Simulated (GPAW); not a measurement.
Al3Cu2:

```
Cu Al
1.0
     4.09195    0.00000    0.00000
    -2.04598    3.54373    0.00000
     0.00000    0.00000    4.99278
Cu Al
2 3
Direct
  0.66667 0.33333 0.16049
  0.33333 0.66667 0.83951
  0.66667 0.33333 0.65007
  0.33333 0.66667 0.34993
  0.00000 0.00000 0.00000
```

The cell comes from a database or a generator and needn't be the stable form of this composition.

* Program: GPAW 26.7.0
* Task: relaxation of cell and atoms
* Functional: PBEsol
* Dispersion: D3
* Potentials or basis: PAW data sets generated in the run's folder for this functional
* Cutoff: 600 eV
* Basis: pw
* k mesh: 6 × 6 × 4
* Occupations: fermi-dirac, width 0.05 eV
* Spin: no spin polarisation

At the start: pressure -2.4 GPa; volume 14.48 Å³/atom.

Q: Where does the relaxation end?

A: Over 6 steps the energy falls by 2.7 meV/atom and the volume is 14.17 Å³/atom (-2.1 %); space group P-3m1 (No. 164, to 0.05 Å).

The path:
```
step  energy change (eV)  largest force (eV/Å)  pressure (GPa)  volume (Å³)
   1              0.0000                0.0265           -2.38        72.40
   2             -0.0021                0.0227           -2.19        72.27
   3             -0.0132                0.0182            0.17        70.74
   4             -0.0133                0.0129            0.08        70.79
   5             -0.0135                0.0015           -0.01        70.85
   6             -0.0136                0.0132           -0.05        70.87
```

Final structure:
```xyz
5
Lattice="4.0545 0.0000 0.0000 -2.0273 3.5113 0.0000 0.0000 0.0000 4.9782" Properties=species:S:1:pos:R:3 pbc="T T T"
Cu    2.0273    1.1704    0.7993
Cu    0.0000    2.3409    4.1789
Al    2.0273    1.1704    3.2337
Al    0.0000    2.3409    1.7444
Al    0.0000    0.0000    0.0000
```

Caveat: with this Cu data set, volumes or pressures lay over 1.5 % or 2 GPa off other programs in two to four cells of ten; the real-space grid changes only in steps as the cell moves; pairwise dispersion overbinds metals, which lowers pressure and volume.

Timing: the PBEsol+D3 cell relaxation behind this (5 atoms in its input) needed 2.9 min of wall time on one thread of Arm Neoverse V2. The host was shared with other jobs, which can slow a run.
